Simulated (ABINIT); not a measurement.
# NdN (Fm-3m) in ABINIT: reference runs

Aim: a first look at NdN with PBE, on the cell as given.

Program: ABINIT 10.8.3 (patched build). These are calculated values, not measurements. Logs are shortened: lines on timing, memory, paths and dates and some standing lists are left out, and cuts for length are marked. The log counts tension as positive stress, the text compression.

### 1 The crystal as given

The structure is cubic, space group Fm-3m (No. 225). The conventional cell has a = 5.132 Å, b = 5.132 Å, c = 5.132 Å, α = 90.00°, β = 90.00°, γ = 90.00°. Nd (site symmetry m-3m) has 6 N at 2.57 Å as nearest neighbours. N (site symmetry m-3m) is surrounded by 6 Nd at 2.57 Å.

### 2 Single point, PBE, collinear spin, ferromagnetic start

Contents of run.abi:

```
# Pseudopotentials
pp_dirpath "./"
pseudos "Nd.GGA_PBE-JTH.xml, N.GGA_PBE-JTH.xml"

# Structure
structure "poscar:POSCAR"
natom 2

# Plane-wave basis
ecut 707.496042 eV
pawecutdg 48.0

# k points
kptopt 1
ngkpt 9 9 9
nshiftk 1
shiftk 0.0 0.0 0.0

# Exchange and correlation
ixc 11

# Bands and occupations
nband 18
occopt 3
tsmear 0.05 eV

# Spin
nsppol 2
spinat
     0.0000000000     0.0000000000     3.0000000000
     0.0000000000     0.0000000000     0.0000000000

# SCF cycle
nstep 100
tolvrs 1.0e-9

# Output
iomode 3
prtwf 0
prtden 0
prteig 0
prtebands 0
enunit 1
```

Contents of POSCAR:

```
NdN
1.0
    0.0000000000      2.5660000000      2.5660000000
    2.5660000000      0.0000000000      2.5660000000
    2.5660000000      2.5660000000      0.0000000000
Nd N
1 1
Direct
    0.5000000000      0.5000000000      0.5000000000  Nd
    0.0000000000      0.0000000000      0.0000000000  N
```

Potentials or basis: JTH PAW PBE v2.0.

Launch:

```sh
$ abinit run.abi > log 2>&1
```

run.abo:

```text
.Version 10.8.3 of ABINIT
 Symmetries : space group Fm -3 m (#225); Bravais cF (face-center cubic)
================================================================================
 Values of the parameters that define the memory need of the present run
     intxc =       0    ionmov =       0      iscf =      17    lmnmax =      32
     lnmax =       8     mgfft =      32  mpssoang =       4    mqgrid =    3001
     natom =       2  nloc_mem =       2    nspden =       2   nspinor =       1
    nsppol =       2      nsym =      48    n1xccc =       1    ntypat =       2
    occopt =       3   xclevel =       2
       mpw =        1455          nfft =       32768          nkpt =          35
 PAW method is used; the additional fine FFT grid is defined by:
   mgfftf=        45    nfftf =     91125
================================================================================
================================================================================

--------------------------------------------------------------------------------
------------- Echo of variables that govern the present computation ------------
--------------------------------------------------------------------------------
 -outvars: echo values of preprocessed input variables --------
            acell      1.0000000000E+00  1.0000000000E+00  1.0000000000E+00 Bohr
              amu      1.44240000E+02  1.40067400E+01
             ecut      2.60000000E+01 Hartree
           enunit           1
              ixc          11
         kptrlatt        9    0    0      0    9    0      0    0    9
          kptrlen      6.17181681E+01
            natom           2
            nband          18
            ngfft          32      32      32
          ngfftdg          45      45      45
             nkpt          35
           nspden           2
           nsppol           2
            nstep         100
             nsym          48
           ntypat           2
           occopt           3
        pawecutdg      4.80000000E+01 Hartree
         pawxcdev           0
           prtden           0
        prtebands           0
           prteig           0
            prtwf           0
            rprim      0.0000000000E+00  4.8490372391E+00  4.8490372391E+00
                       4.8490372391E+00  0.0000000000E+00  4.8490372391E+00
                       4.8490372391E+00  4.8490372391E+00  0.0000000000E+00
          spgroup         225
           spinat      0.0000000000E+00  0.0000000000E+00  3.0000000000E+00
                       0.0000000000E+00  0.0000000000E+00  0.0000000000E+00
           tolvrs      1.00000000E-09
           tsmear      1.83746611E-03 Hartree
            typat      1  2
           useylm           1
           xangst      2.5660000000E+00  2.5660000000E+00  2.5660000000E+00
                       0.0000000000E+00  0.0000000000E+00  0.0000000000E+00
            xcart      4.8490372391E+00  4.8490372391E+00  4.8490372391E+00
                       0.0000000000E+00  0.0000000000E+00  0.0000000000E+00
             xred      5.0000000000E-01  5.0000000000E-01  5.0000000000E-01
                       0.0000000000E+00  0.0000000000E+00  0.0000000000E+00
            znucl       60.00000    7.00000

================================================================================

 chkinp: Checking input parameters for consistency.

================================================================================
== DATASET  1 ==================================================================

--- !DatasetInfo
iteration_state: {dtset: 1, }
dimensions: {natom: 2, nkpt: 35, mband: 18, nsppol: 2, nspinor: 1, nspden: 2, mpw: 1455, }
cutoff_energies: {ecut:  26.0, pawecutdg:  48.0, }
electrons: {nelect:   1.90000000E+01, charge:   0.00000000E+00, occopt:   3.00000000E+00, tsmear:   1.83746611E-03, }
meta: {optdriver: 0, ionmov: 0, optcell: 0, iscf: 17, paral_kgb: 0, }
...

 Exchange-correlation functional for the present dataset will be:
  GGA: Perdew-Burke-Ernzerhof functional - ixc=11
  J.P.Perdew, K.Burke, M.Ernzerhof, PRL 77, 3865 (1996)

 Real(R)+Recip(G) space primitive vectors, cartesian coordinates (Bohr,Bohr^-1):
 R(1)=  0.0000000  4.8490372  4.8490372  G(1)= -0.1031133  0.1031133  0.1031133
 R(2)=  4.8490372  0.0000000  4.8490372  G(2)=  0.1031133 -0.1031133  0.1031133
 R(3)=  4.8490372  4.8490372  0.0000000  G(3)=  0.1031133  0.1031133 -0.1031133
 Unit cell volume ucvol=  2.2803240E+02 bohr^3
 Angles (23,13,12)=  6.00000000E+01  6.00000000E+01  6.00000000E+01 degrees

 Coarse grid specifications (used for wave-functions):

 getcut: wavevector=  0.0000  0.0000  0.0000  ngfft=  32  32  32
         ecut(hartree)=     26.000   => boxcut(ratio)=   2.03295

 Fine grid specifications (used for densities):

 getcut: wavevector=  0.0000  0.0000  0.0000  ngfft=  45  45  45
         ecut(hartree)=     48.000   => boxcut(ratio)=   2.05729

--- Pseudopotential description ------------------------------------------------
- pspini: atom type   1  psp file is ./Nd.GGA_PBE-JTH.xml
 Pseudopotential format is: paw10
 basis_size (lnmax)=  8 (lmn_size= 32), orbitals=   0   0   1   1   2   2   3   3
 Spheres core radius: rc_sph= 2.50713347
 Shapefunction is SIN type: shapef(r)=[sin(pi*r/rshp)/(pi*r/rshp)]**2
 Radius for shape functions =  2.31598197
 Compensation charge density is not taken into account in XC energy/potential

- pspini: atom type   2  psp file is ./N.GGA_PBE-JTH.xml
 Pseudopotential format is: paw10
 basis_size (lnmax)=  4 (lmn_size=  8), orbitals=   0   0   1   1
 Spheres core radius: rc_sph= 1.20497474
 Shapefunction is SIN type: shapef(r)=[sin(pi*r/rshp)/(pi*r/rshp)]**2
 Radius for shape functions =  1.00243812
 Compensation charge density is not taken into account in XC energy/potential

   1.29336892E+03                                ecore*ucvol(ha*bohr**3)
--------------------------------------------------------------------------------

================================================================================

--- !BeginCycle
iteration_state: {dtset: 1, }
solver: {iscf: 17, nstep: 100, nline: 4, wfoptalg: 10, }
tolerances: {tolvrs: 1.00E-09, }
...

     iter   Etot(hartree)      deltaE(h)  residm     nres2   difmagsph maxmagsph
 ETOT  1  -67.410298704096    -6.741E+01 7.898E-01 1.701E+02 7.577E-01 7.577E-01
 ETOT  2  -71.446850311927    -4.037E+00 6.111E-02 3.145E+03 2.248E+00 3.006E+00
 ETOT  3  -67.910229598197     3.537E+00 3.461E-01 9.225E+01 3.674E-01 2.639E+00
 ETOT  4  -67.862469127729     4.776E-02 4.025E-02 3.164E+01 2.140E-01 2.853E+00
 ETOT  5  -67.859350772806     3.118E-03 1.701E-02 2.277E+01 1.052E-01 2.958E+00
 ETOT  6  -67.857835508611     1.515E-03 4.428E-03 2.389E+01 9.867E-02 2.859E+00
 ETOT  7  -67.856404078883     1.431E-03 1.075E-02 8.293E+00 7.306E-02 2.932E+00
 ETOT  8  -67.862300697199    -5.897E-03 1.759E-03 5.571E+00 4.732E-02 2.980E+00
 ETOT  9  -67.863272960327    -9.723E-04 6.141E-03 3.830E+00 2.971E-03 2.977E+00
 ETOT 10  -67.860857016151     2.416E-03 4.536E-03 2.163E-01 7.189E-03 2.984E+00
[... 9 lines left out ...]
 ETOT 20  -67.863111842781     4.075E-07 1.317E-04 5.255E-06 1.653E-03 2.986E+00
 ETOT 21  -67.863111971166    -1.284E-07 8.273E-05 1.794E-05 2.094E-04 2.986E+00
 ETOT 22  -67.863111965627     5.539E-09 9.746E-05 3.514E-06 4.153E-05 2.986E+00
 ETOT 23  -67.863111969413    -3.786E-09 6.242E-05 9.642E-07 7.688E-05 2.986E+00
 ETOT 24  -67.863111970751    -1.338E-09 6.674E-05 1.040E-06 3.488E-05 2.986E+00
 ETOT 25  -67.863111970369     3.822E-10 4.451E-05 9.044E-08 2.800E-05 2.986E+00
 ETOT 26  -67.863111970470    -1.009E-10 5.037E-05 2.183E-08 1.606E-05 2.986E+00
 ETOT 27  -67.863111970457     1.299E-11 3.069E-05 1.138E-09 4.892E-06 2.986E+00
 ETOT 28  -67.863111970462    -5.073E-12 5.094E-05 2.178E-09 1.492E-07 2.986E+00
 ETOT 29  -67.863111970460     2.075E-12 2.084E-05 1.315E-10 1.024E-06 2.986E+00

 At SCF step   29       nres2   =  1.31E-10 < tolvrs=  1.00E-09 =>converged.

 Cartesian components of stress tensor (hartree/bohr^3)
  sigma(1 1)=  7.42178658E-05  sigma(3 2)=  0.00000000E+00
  sigma(2 2)=  7.42178658E-05  sigma(3 1)=  0.00000000E+00
  sigma(3 3)=  7.42178658E-05  sigma(2 1)=  0.00000000E+00

--- !ResultsGS
iteration_state: {dtset: 1, }
comment   : Summary of ground state results
lattice_vectors:
- [  0.0000000,   4.8490372,   4.8490372, ]
- [  4.8490372,   0.0000000,   4.8490372, ]
- [  4.8490372,   4.8490372,   0.0000000, ]
lattice_lengths: [   6.85757,    6.85757,    6.85757, ]
lattice_angles: [ 60.000,  60.000,  60.000, ] # degrees, (23, 13, 12)
lattice_volume:   2.2803240E+02
convergence: {deltae:  2.075E-12, res2:  1.315E-10, residm:  2.084E-05, diffor: null, }
etotal    :  -6.78631120E+01
entropy   :   0.00000000E+00
fermie    :   1.98142212E-01
cartesian_stress_tensor: # hartree/bohr^3
- [  7.42178658E-05,   0.00000000E+00,   0.00000000E+00, ]
- [  0.00000000E+00,   7.42178658E-05,   0.00000000E+00, ]
- [  0.00000000E+00,   0.00000000E+00,   7.42178658E-05, ]
pressure_GPa:  -2.1836E+00
xred      :
- [  5.0000E-01,   5.0000E-01,   5.0000E-01, Nd]
- [  0.0000E+00,   0.0000E+00,   0.0000E+00,  N]
cartesian_forces: # hartree/bohr
- [ -0.00000000E+00,  -0.00000000E+00,  -0.00000000E+00, ]
- [ -0.00000000E+00,  -0.00000000E+00,  -0.00000000E+00, ]
force_length_stats: {min:   0.00000000E+00, max:   0.00000000E+00, mean:   0.00000000E+00, }
...

 Integrated electronic and magnetization densities in atomic spheres:
 ------------------------------------------------------------------------------------------------------------
 Radius=ratsph(iatom), smearing ratsm=  0.0000. Diff(up-dn)=approximate z local magnetic moment.
    Atom    Radius    up_density   dn_density  Total(up+dn)  Diff(up-dn)
    1 Nd   2.50713     7.118233     4.132286     11.250519     2.985947
    2  N   1.20497     1.190181     1.283506      2.473687    -0.093325
 ------------------------------------------------------------------------------------------------------------
  Sum:                 8.308414     5.415792     13.724206     2.892621
 Total magnetization (from the atomic spheres):                2.892621
 Total magnetization (exact up - dn):                          2.984885

================================================================================

 ----iterations are completed or convergence reached----

 Mean square residual over all n,k,spin=   49.649E-09; max=  20.842E-06
 reduced coordinates (array xred) for    2 atoms
       0.500000000000      0.500000000000      0.500000000000
       0.000000000000      0.000000000000      0.000000000000
 rms dE/dt=  0.0000E+00; max dE/dt=  0.0000E+00; dE/dt below (all hartree)
    1       0.000000000000      0.000000000000      0.000000000000
    2       0.000000000000      0.000000000000      0.000000000000

 cartesian coordinates (angstrom) at end:
    1      2.56600000000000     2.56600000000000     2.56600000000000
    2      0.00000000000000     0.00000000000000     0.00000000000000

 cartesian forces (hartree/bohr) at end:
    1     -0.00000000000000    -0.00000000000000    -0.00000000000000
    2     -0.00000000000000    -0.00000000000000    -0.00000000000000
 frms,max,avg= 0.0000000E+00 0.0000000E+00   0.000E+00  0.000E+00  0.000E+00 h/b

 cartesian forces (eV/Angstrom) at end:
    1     -0.00000000000000    -0.00000000000000    -0.00000000000000
    2     -0.00000000000000    -0.00000000000000    -0.00000000000000
 frms,max,avg= 0.0000000E+00 0.0000000E+00   0.000E+00  0.000E+00  0.000E+00 e/A
 length scales=  1.000000000000  1.000000000000  1.000000000000 bohr
              =  0.529177210544  0.529177210544  0.529177210544 angstroms
 Fermi (or HOMO) energy (eV) =   5.39172   Average Vxc (eV)= -11.11024
 Eigenvalues (   eV  ) for nkpt=  35  k points, SPIN UP:
 kpt#   1, nband= 18, wtk=  0.00137, kpt=  0.0000  0.0000  0.0000 (reduced coord)
 -31.55289  -12.08992  -12.08992  -12.08992   -7.42627    3.97441    3.97441    3.97441
   5.17465    5.17465    5.17465    5.80773    7.07033    7.07033    7.07033    7.61537
   7.61537    7.61537
 prteigrs : prtvol=0 or 1, do not print more k-points.

 Eigenvalues (   eV  ) for nkpt=  35  k points, SPIN DOWN:
 kpt#   1, nband= 18, wtk=  0.00137, kpt=  0.0000  0.0000  0.0000 (reduced coord)
 -30.21414  -11.03373  -11.03373  -11.03373   -7.55602    4.16517    4.16517    4.16517
   6.80128    8.09131    8.09131    8.09131    8.17166    8.17166    8.17166    8.20249
   8.20249    8.20249
 prteigrs : prtvol=0 or 1, do not print more k-points.

--- !EnergyTerms
iteration_state     : {dtset: 1, }
comment             : Components of total free energy in Hartree
kinetic             :  1.72599548362110E+01
hartree             :  1.07561250512290E+01
xc                  : -8.86352429627598E+00
Ewald energy        : -6.01055975020277E+01
psp_core            :  5.67186474327431E+00
local_psp           : -3.16311460078470E+01
PAW spherical_terms : -9.50308583442973E-01
internal            : -6.78626317588792E+01
'-kT*entropy'       : -4.81150632951064E-04
total_energy        : -6.78631129095122E+01
total_energy_eV     : -1.84664937723536E+03
...

--- !EnergyTermsDC
iteration_state     : {dtset: 1, }
comment             : '"Double-counting" decomposition of free energy'
band_energy         : -4.16167612304936E+00
Ewald energy        : -6.01055975020277E+01
psp_core            :  5.67186474327431E+00
xc_dc               : -8.41591879417047E+00
PAW spherical_terms : -8.51303143853709E-01
internal            : -6.78626308198269E+01
'-kT*entropy'       : -4.81150632951064E-04
total_energy_dc     : -6.78631119704599E+01
total_energy_dc_eV  : -1.84664935168244E+03
...

--- !EnergyTermsWithPAWCore
iteration_state     : {dtset: 1, }
comment             : 'Components of total free energy, including PAW core contributions'
Total energy        : -9.67906530682950E+03
Total energy DC     : -9.67906530589045E+03
Total energy (eV)   : -2.63380784564212E+05
Total energy DC (eV): -2.63380784538659E+05
...

 Cartesian components of stress tensor (hartree/bohr^3)
  sigma(1 1)=  7.42178658E-05  sigma(3 2)=  0.00000000E+00
  sigma(2 2)=  7.42178658E-05  sigma(3 1)=  0.00000000E+00
  sigma(3 3)=  7.42178658E-05  sigma(2 1)=  0.00000000E+00

-Cartesian components of stress tensor (GPa)         [Pressure= -2.1836E+00 GPa]
- sigma(1 1)=  2.18356500E+00  sigma(3 2)=  0.00000000E+00
- sigma(2 2)=  2.18356500E+00  sigma(3 1)=  0.00000000E+00
- sigma(3 3)=  2.18356500E+00  sigma(2 1)=  0.00000000E+00

== END DATASET(S) ==============================================================
================================================================================

 -outvars: echo values of variables after computation  --------
            acell      1.0000000000E+00  1.0000000000E+00  1.0000000000E+00 Bohr
           etotal     -6.7863111970E+01
            fcart     -0.0000000000E+00 -0.0000000000E+00 -0.0000000000E+00
                      -0.0000000000E+00 -0.0000000000E+00 -0.0000000000E+00
            rprim      0.0000000000E+00  4.8490372391E+00  4.8490372391E+00
                       4.8490372391E+00  0.0000000000E+00  4.8490372391E+00
                       4.8490372391E+00  4.8490372391E+00  0.0000000000E+00
           strten      7.4217865777E-05  7.4217865777E-05  7.4217865777E-05
                       0.0000000000E+00  0.0000000000E+00  0.0000000000E+00
           xangst      2.5660000000E+00  2.5660000000E+00  2.5660000000E+00
                       0.0000000000E+00  0.0000000000E+00  0.0000000000E+00
             xred      5.0000000000E-01  5.0000000000E-01  5.0000000000E-01
                       0.0000000000E+00  0.0000000000E+00  0.0000000000E+00
 Calculation completed.
```

Run time: 2.4 min. Hardware: 1 thread of Arm Neoverse V1, shared host; peak memory 0.21 GiB.

What came out:

```
Free energy                                           : -1846.6494 eV
Pressure                                              : -2.2 GPa
Band gap on the k mesh                                : none (metal or under the smearing width)
Net moment                                            : 2.98 μB per cell
Site moments                                          : Nd +2.99; N -0.09 μB
Valence electrons inside the program's atomic spheres : Nd 11.25; N 2.47
```

Caveat: the magnetic or orbital state may not be the lowest; spin-orbit coupling is left out, which moves the levels of the heavy elements; without U or exact exchange the f levels are misplaced, which can close gaps and shift moments and volumes.

(Part 1 of 2 ends here.)
